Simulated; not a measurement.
## Energy ranking of In structures

The calculation used DFT PBEsol, scalar-relativistic, plane waves, PAW. All cells share a 420 eV cutoff and Γ-centred k meshes spaced at most 0.3 Å⁻¹ (0.19 for metals, 2π included).

All energies are static (0 K, no zero-point motion). Only the structures computed here compete, so a lower one can exist. The k mesh leaves about 4 meV/atom of noise in metals. No run is spin-polarised.

```csv
#,started from,space group,atoms,V (Å³/atom),ΔE (meV/atom),gap on mesh (eV)
1,fcc type,Fm-3m (No. 225),1,25.6,0,0.00
2,database cell,P6_3/mmc (No. 194),4,25.6,3,0.00
3,database cell,R-3m (No. 166),3,25.6,7,0.00
4,database cell,P6_3/mmc (No. 194),2,25.7,9,0.00
5,database cell,Im-3m (No. 229),1,25.8,14,0.00
6,"black phosphorus type, changed",Fmmm (No. 69),2,26.0,24,0.00
7,omega type,P6/mmm (No. 191),3,25.9,26,0.00
8,beta-tungsten (A15) type,Pm-3n (No. 223),8,26.2,48,0.00
9,simple hexagonal type,P6/mmm (No. 191),1,26.3,50,0.00
10,beta-tin type,I4_1/amd (No. 141),2,26.6,69,0.00
11,alpha-gallium type,Cmce (No. 64),4,28.3,72,0.00
12,simple cubic type,Pm-3m (No. 221),1,27.3,102,0.00
13,alpha-boron type,R-3m (No. 166),12,32.3,167,0.00
14,diamond type,Fd-3m (No. 227),2,35.4,404,0.00
```

The first two are tied within the noise. The first: Space group Fm-3m (No. 225), cubic, a = 4.678 Å. In is coordinated by 12 In at 3.31 Å.

```cif
data_structure
_symmetry_space_group_name_H-M 'Fm-3m'
_symmetry_Int_Tables_number 225
_cell_length_a 4.6778
_cell_length_b 4.6778
_cell_length_c 4.6778
_cell_angle_alpha 90.000
_cell_angle_beta 90.000
_cell_angle_gamma 90.000
_cell_volume 102.36
loop_
_atom_site_label
_atom_site_type_symbol
_atom_site_symmetry_multiplicity
_atom_site_Wyckoff_symbol
_atom_site_fract_x
_atom_site_fract_y
_atom_site_fract_z
_atom_site_occupancy
In1 In 4 a 0.00000 0.00000 0.00000 1
```

The second: Space group P6_3/mmc (No. 194), hexagonal, a = 3.288 Å, c = 10.937 Å. In on Wyckoff site a (2 atoms of the primitive cell) has 12 In at 3.29–3.33 Å; In on Wyckoff site c (2 atoms of the primitive cell) is coordinated by 12 In at 3.29–3.33 Å.

Run times: 23 of the runs behind this (PBEsol cell relaxation) took 5.3 s to 24 min of wall time each (median 50 s), on 1 to 4 threads of Arm Neoverse N1 or Arm Neoverse V2 (where recorded). Some hosts were shared, so the times are rough. The program was a development build.
